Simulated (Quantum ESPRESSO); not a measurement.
CeNiC2:

```
Ce Ni C
1.0
     3.86307    0.00000    0.00000
     0.00000    2.25448    3.02943
     0.00000   -2.25448    3.02943
Ce Ni C
1 1 2
Cartesian
  0.0000 0.0000 6.0186
  1.9315 0.0000 3.6287
  1.9315 -0.6883 1.7551
  1.9315 0.6883 1.7551
```

The cell is a database's computed one.

Base run:

- Program: Quantum ESPRESSO 7.5
- Functional: BEEF-vdW
- Potentials or basis: SSSP 1.3 efficiency PBE
- Cutoff: 748 eV
- Density cutoff: 5987 eV
- k mesh: 7 × 7 × 7
- Occupations: fermi-dirac, width 0.05 eV
- Spin: collinear spin, ferromagnetic start
- Starting moments: [1.0, 1.0, 0.0, 0.0] μB

Its results: band gap on the k mesh none (metal or under the smearing width); pressure 3.2 GPa; net moment -0.98 μB per cell; site moments Ce -0.80; Ni -0.02; C -0.00 μB; largest force 0.214 eV/Å.

Task: The run is repeated on the same cell with these changes: functional from BEEF-vdW to HLE16. What comes out?

Result: Band gap on the k mesh none (metal or under the smearing width); pressure -18.8 GPa; net moment 1.99 μB per cell; site moments Ce +1.64; Ni -0.20; C -0.00 μB; largest force 4.794 eV/Å.

Caveats: the potentials were made for another functional, which shifts forces and pressure; the magnetic or orbital state may not be the lowest; some levels on the path didn't converge; spin-orbit coupling is left out, which moves the levels of the heavy elements; without U or exact exchange the f levels are misplaced, which can close gaps and shift moments and volumes; the potentials were made for a functional far from this one (some runs); so large a pressure means that the cell lies far from this level's equilibrium, or that cutoff or potentials fall short (some runs).

Wall times with 4 atoms in the input: HLE16 band structure, 14 min; BEEF-vdW band structure, 17 min. They ran on one thread of AMD EPYC 7B13 (Zen 3). The times give a sense of scale, and aren't a controlled comparison. The hosts were shared, so the times are rough.
